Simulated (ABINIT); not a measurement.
SnS:

```
CELL_PARAMETERS angstrom
2.07400 -5.74000 0.00000
2.07400 5.74000 0.00000
0.00000 0.00000 4.17700
ATOMIC_POSITIONS crystal
Sn 0.12000 0.88000 0.75000
Sn 0.88000 0.12000 0.25000
S 0.34900 0.65100 0.75000
S 0.65100 0.34900 0.25000
```

Measurements of this composition are mostly on another form, of space group No. 62.

Base run:

```yaml
Program: ABINIT 10.8.3 (patched build)
Functional: PBEsol
Potentials_or_basis: JTH PAW PBE v2.0
Cutoff: 544 eV
k_mesh: 4 × 4 × 4
Occupations: fermi-dirac, width 0.05 eV
Spin: no spin polarisation
```

Its results: band gap on the k mesh 0.76 eV, indirect (least direct gap 1.17 eV); largest force 0.507 eV/Å.

After a change of settings the same cell gave: band gap on the k mesh 1.05 eV, direct; largest force 0.506 eV/Å. Which change was it?
A. functional from PBEsol to LDA; potentials or basis from JTH PAW PBE v2.0 to JTH PAW LDA v2.0
B. k mesh from 4 × 4 × 4 to 3 × 3 × 3
C. k mesh from 4 × 4 × 4 to 6 × 6 × 6

B.

Caveats: some runs use coarse meshes; the PAW data sets were made with another functional, which shifts forces and pressure a little; spin-orbit coupling is left out, which moves the levels of the heavy elements; the cell was measured hot, at 905 K; an odd mesh through Γ misses points on the zone boundary, where band edges often lie (some runs).

Runs at the PBE level aren't shown here.

Wall-clock times with 4 atoms in the input: LDA single point, 50 s; PBEsol single point (3 runs), 32 s to 2.4 min each. They ran on one thread of Arm Neoverse V1. Launch command: `abinit run.abi > log 2>&1`. Each time covers all that its run computed. The hosts were shared with other jobs, which can slow a run.
